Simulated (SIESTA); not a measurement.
## ReSe2 under changes of volume

One of the cells (20.683 Å³/atom); the others are scaled copies at fixed shape and fractional positions:

```
Re Se
1.0
     6.60650    0.00000    0.00000
    -3.25054    5.88107    0.00000
    -1.73319   -1.20207    6.38798
Re Se
4 8
Direct
  0.25260 0.69730 0.50570
  0.74740 0.30270 0.49430
  0.69620 0.69800 0.50630
  0.30380 0.30200 0.49370
  0.01070 0.87790 0.29110
  0.98930 0.12210 0.70890
  0.01700 0.63800 0.77800
  0.98300 0.36200 0.22200
  0.51250 0.64000 0.77720
  0.48750 0.36000 0.22280
  0.51070 0.87790 0.29110
  0.48930 0.12210 0.70890
```

| Item | Value |
| --- | --- |
| Program | SIESTA 5.4.2 |
| Functional | LDA |
| Potentials or basis | PseudoDojo 0.4 standard (LDA files) |
| Basis | DZP (energy shift 0.003 Ry; two zetas on semicore shells) |
| Grid cutoff | 800 Ry |
| Energy shift | 0.003 Ry |
| k mesh | 4 × 4 × 3 |
| Occupations | fermi-dirac, width 0.05 eV |
| Spin | no spin polarisation |

```csv
volume (Å³/atom),energy over the lowest point (meV/atom),pressure (GPa),gap on the mesh (eV),largest force (eV/Å)
19.442,97.69,17.5,0.74,5.854
19.856,58.39,13.0,0.73,5.132
20.269,?,?,?,?
20.683,11.44,5.4,0.70,3.860
21.096,1.74,2.2,0.68,3.303
21.510,0.00,-0.8,0.67,2.799
21.924,5.41,-3.4,0.66,2.336
```

Problem. What does the run at 20.269 Å³/atom give?

Solution. Energy over the lowest point 29.99 meV/atom; pressure 9.0 GPa; gap on the mesh 0.71 eV; largest force 4.472 eV/Å.

Worked out: A Birch-Murnaghan fit of order 3 (a polynomial in V^(-2/3)) to the other rows has its minimum at 21.40 Å³/atom with B0 = V·E''(V) = 148 GPa and B' = 4.3 at fixed shape and positions, which overstates the stiffness. It gives 30.04 meV/atom at 20.269 Å³/atom, against the run's 29.99, and -dE/dV = 9.0 GPa, against 9.0. A straight line through the other rows of the gap, of slope -0.701 eV per unit of ln V, gives 0.71 eV, against the run's 0.71.

Energies are extrapolated to zero smearing.

Caveats: short orbitals over semicore shells can move pressures by several GPa; spin-orbit coupling is left out, which moves the levels of the heavy elements; an odd mesh through Γ misses points on the zone boundary, where band edges often lie; the basis of atomic orbitals isn't converged, which shifts pressures, moduli and gaps; forces of over 1 eV/Å show positions far from the minimum, so gaps and moduli don't describe the material at rest.

Run times: 7 timed runs behind this (LDA single point; inputs of 12 atoms) needed 2.8 to 3.2 min of wall time each (median 2.9 min), on one thread of Arm Neoverse V2. Launch command of the longest: `siesta < ReSe2.fdf > ReSe2.out 2>&1`. The hosts were shared with other jobs, which can slow a run.
